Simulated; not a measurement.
A plane-wave DFT run (scalar-relativistic PAW potentials unless the input names others): input and command.

```yaml
crystal:
  lattice:
    - [0.0, 3.7526321871, 3.7526321871]
    - [3.7526321871, 0.0, 3.7526321871]
    - [3.7526321871, 3.7526321871, 0.0]
  atoms:
    - { symbol: K, position: [0.25, 0.25, 0.25] }
    - { symbol: K, position: [0.75, 0.75, 0.75] }
    - { symbol: Se, position: [0.0, 0.0, 0.0] }
kpoints:
  mp_grid: { grid: [6, 6, 6] }
hamiltonian:
  xc: pbe
scf:
  occupations: { method: gaussian, width: 0.02 }
output:
  forces: true
  eigenvalues: true
  stress: true
```

```bash
dft run input.yaml --threads 1 --pin off --max-ram 2560MiB --backend cpu --events-out ev --progress --plain --runs-dir out
```

Abridged log:
```
Basis set: ecut = 420 eV, 2085 PW (Γ), exchange–correlation on 72×72×72 points (8 copies of the dense FFT grid, shifted against one another)
Bands: 21, of which v1, the nominal top of the filled ones, is band 17 counted from 1 (16 counted from 0)
Symmetry: 48 space group operations
k-points: 16 of 216
SCF iter   1: F=—  HF=-8547.920531 eV  |F-HF|=—  |Δ(HF+E_count)|=         —  Δρ=7.24e-4  dr2=8.49e-4  ethr=1.77e-3  ⟨swp⟩=6.4  Hψ=1651  notcnv=0
SCF iter   2: F=—  HF=-8547.919094 eV  |F-HF|=—  |Δ(HF+E_count)|=   1.44e-3  Δρ=3.63e-4  dr2=2.30e-4  ethr=2.50e-6  ⟨swp⟩=2.1  Hψ=720  notcnv=0
SCF iter   3: F=—  HF=-8547.919042 eV  |F-HF|=—  |Δ(HF+E_count)|=   5.14e-5  Δρ=1.36e-4  dr2=1.74e-5  ethr=6.77e-7  ⟨swp⟩=2.0  Hψ=400  notcnv=0
SCF iter   4: F=—  HF=-8547.919079 eV  |F-HF|=—  |Δ(HF+E_count)|=   3.65e-5  Δρ=6.51e-5  dr2=3.97e-6  ethr=5.12e-8  ⟨swp⟩=2.0  Hψ=543  notcnv=0
SCF iter   5: F=—  HF=-8547.919078 eV  |F-HF|=—  |Δ(HF+E_count)|=   9.22e-7  Δρ=2.83e-5  dr2=7.94e-7  ethr=1.17e-8  ⟨swp⟩=2.9  Hψ=675  notcnv=0
SCF iter   6: F=-8547.919078 eV  HF=-8547.919078 eV  |F-HF|=4.09e-8  |Δ(HF+E_count)|=   1.51e-7  Δρ=6.34e-6  dr2=5.67e-8  ethr=2.94e-10  ⟨swp⟩=3.0  Hψ=1268  notcnv=0
SCF 1 converged in 6 iterations: F = -8547.919078 eV  dr2 = 5.67e-8
SCF converged after 6 iterations
Free energy (F): -8547.919078 eV
Harris-Foulkes:  -8547.919078 eV  (|F-HF|=4.09e-8)
Internal energy: -8547.919078 eV  (E = F + TS)
E sigma→0 (E₀):  -8547.919078 eV
Fermi energy:    4.436244 eV
--- Forces (eV/Å), atoms counted from 1 ---
  atom   1  K      0.00000000     0.00000000     0.00000000
  atom   2  K      0.00000000     0.00000000     0.00000000
  atom   3  Se     0.00000000     0.00000000     0.00000000
--- Stress (GPa, compression-positive) ---
        1.852545       0.000000       0.000000
        0.000000       1.852545       0.000000
        0.000000       0.000000       1.852545
  P = ⅓ Tr σ = 1.8525 GPa (18.525 kbar)
```

Apart from outputs and empty bands, the input differs from a reference run on usual settings in basis.ecutwfc: 420 → not typed. The reference, at the same geometry (not necessarily relaxed), gave pressure 1.85 GPa, largest force 0.000 eV/Å, gap on the mesh 2.30 eV. This run converged in 6 SCF iterations (reference: 6) with an energy at zero smearing within 0.01 meV/atom of the reference's, pressure 1.85 GPa, largest force 0.000 eV/Å, gap on the mesh 2.30 eV.

Time: 1.7 s on 1 thread of Arm Neoverse V2 (shared host), peak memory 0.34 GiB.